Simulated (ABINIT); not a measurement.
The system is HfOs.

```
Os Hf
1.0
     3.23900    0.00000    0.00000
     0.00000    3.23900    0.00000
     0.00000    0.00000    3.23900
Os Hf
1 1
Direct
  0.50000 0.50000 0.50000
  0.00000 0.00000 0.00000
```

- Program: ABINIT 10.8.3 (patched build)
- Task: single point
- Functional: PBE
- Potentials or basis: JTH PAW PBE v2.0
- Cutoff: 517 eV
- k mesh: 8 × 8 × 8
- Occupations: fermi-dirac, width 0.05 eV
- Spin: no spin polarisation

On this cell: pressure 3.6 GPa; largest force zero by symmetry; band gap on the k mesh none (metal or under the smearing width).

The same run follows on a disturbed copy (atoms moved at random, drawn with an rms of 0.05 Å):

```
Os Hf
1.0
     3.23900    0.00000    0.00000
     0.00000    3.23900    0.00000
     0.00000    0.00000    3.23900
Os Hf
1 1
Direct
  0.50224 0.49180 0.49271
  0.99492 0.99331 0.99091
```

Question: What does the disturbed cell give?

Answer: The energy (extrapolated to zero smearing) moves by +1.4 meV/atom; pressure 3.6 GPa; largest force 0.211 eV/Å; band gap on the k mesh none (metal or under the smearing width).

Forces on the atoms (eV/Å):
```
Os  -0.201  0.040 -0.050
Hf   0.201 -0.040  0.050
```

Timing: of two timed runs behind this (PBE single point; inputs of 2 atoms), the shorter took 17 s of wall time and the longer 1.7 min, on one thread of Arm Neoverse V1. Launch command: `abinit run.abi > log 2>&1`. The hosts were shared with other jobs, which can slow a run.
